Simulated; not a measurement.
In$_{2}$Ni$_{3}$S$_{2}$: experiment and calculation

**What was measured.**

“Quantum Linear Magnetoresistance and Fermi Liquid Behavior in Kagome Metal Ni3In2S2”, 2024, arxiv:2402.10096 reports, for a bulk crystal of In2Ni3S2 at 300 K: lattice constant a 5.37 Å; lattice constant c 13.53 Å.

How close the calculation comes is told below.

The calculation used DFT PBEsol, scalar-relativistic, plane waves, PAW.

Plane waves to 420 eV, a k mesh through Γ of 12×12×12 on the computed 7-atom cell and Gaussian smearing (0.10 eV); no spin polarisation.

Relaxed structure, symmetry kept:

```
In Ni S
1.0
     2.66006    1.53579    4.46419
    -2.66006    1.53579    4.46419
     0.00000   -3.07158    4.46419
In Ni S
2 3 2
Direct
  0.50000 0.50000 0.50000
  0.00000 0.00000 0.00000
  0.50000 0.00000 0.00000
  0.00000 0.50000 0.00000
  0.00000 0.00000 0.50000
  0.72149 0.72149 0.72149
  0.27851 0.27851 0.27851
```

```json
{"Space group": "R-3m (No. 166)", "Volume per atom": "105.5 bohr³", "Formation energy from the elements' standard states (uncorrected)": "-0.475 eV/atom", "Kohn–Sham band gap": "none (metal)", "Density of states at the Fermi level": "3.53 states/eV per cell", "Löwdin character within 0.5 eV of the Fermi level": "Ni 3d 55 %, S 3p 19 %, In 5s 11 %, In 5p 11 %", "Bulk modulus": "91 GPa", "Its pressure derivative": "5.7", "Bader charges (e)": "In (1 in the cell) 0.63, In (1 in the cell) 0.68, Ni (3 in the cell) 0.00, S (2 in the cell) -0.66"}
```

A ferromagnetic start lost its moments in a first run, so spin was left out; other magnetic orders weren't tried.

Measured lattice constant a of In2Ni3S2: 5.37 Å (300 K; the paper above). This calculation gives 5.320 Å (-0.9 %). The measured value has few digits, which limits the comparison. Against the measured lattice constant c of In2Ni3S2, 13.53 Å (300 K; the paper above), the calculated 13.393 Å is off by -1.0 %. 2 values of this kind are on record (13.53 to 13.56 Å); this one was drawn at random. The calculation is for 0 K without zero-point motion.

Cost: 6 runs of about 34 core-minutes in all, on Arm Neoverse V2 (shared hosts).